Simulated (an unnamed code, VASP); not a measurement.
One calculation of ZrB, two programs

Contents of INCAR:

```
PREC     = Accurate       # precision mode
ENCUT    = 520            # plane-wave cutoff, eV
EDIFF    = 1E-6           # SCF threshold, eV
ISMEAR   = 0              # smearing method
SIGMA    = 0.1            # smearing width, eV
LREAL    = F              # projectors in reciprocal space
LASPH    = T              # aspherical terms in the spheres
NELM     = 80             # most SCF steps
ALGO     = Normal         # electronic algorithm
ISIF     = 2              # what is computed and relaxed
LWAVE    = F              # write WAVECAR
LCHARG   = T              # write CHGCAR
GGA      = PE             # functional
LELF     = T              # ELF
LVHAR    = T            
NBANDS   = 14             # bands
```

KPOINTS

```
Automatic mesh
0
Gamma
  16 16 16
```

The input POSCAR:

```
ZrB
1.0
    0.0000000000      2.3209312500      2.3209312500
    2.3209312500      0.0000000000      2.3209312500
    2.3209312500      2.3209312500      0.0000000000
Zr B
1 1
Direct
    0.0000000000      0.0000000000      0.0000000000
    0.5000000000      0.5000000000      0.5000000000
```

Input for the unnamed code:

```yaml
crystal:
  lattice:
    - [0.0, 2.32093125, 2.32093125]
    - [2.32093125, 0.0, 2.32093125]
    - [2.32093125, 2.32093125, 0.0]
  atoms:
    - { symbol: Zr, position: [0.0, 0.0, 0.0] }
    - { symbol: B, position: [0.5, 0.5, 0.5] }
basis:
  ecutwfc: 420
kpoints:
  mp_grid: { grid: [16, 16, 16] }
hamiltonian:
  xc: pbe
scf:
  occupations: { method: gaussian, width: 0.1 }
output:
  forces: true
  stress: true
  eigenvalues: true
```

Alike in both runs: task single point; functional PBE; k mesh 16 × 16 × 16; occupations gaussian, width 0.1 eV; no spin polarisation.

|  | VASP | unnamed code |
| --- | --- | --- |
| version | VASP 6.6.1 | unnamed code |
| potentials or method | VASP PAW PBE potentials, release 64 (Zr_sv, B) | scalar-relativistic, plane waves, PAW |
| plane-wave cutoff (eV) | 520 | 420 |
| valence electrons in the cell | 15 | 15 |

```tsv
	VASP	unnamed code	unnamed code less VASP
gap on the k mesh at the Fermi level (eV)	none	none	-
pressure (GPa)	36.5	36.3	-0.17
```

A gap of «none» marks a metal or a gap that the smearing closes.

Caveats: so large a pressure means that the cell lies far from this level's equilibrium, or that cutoff or potentials fall short (VASP).
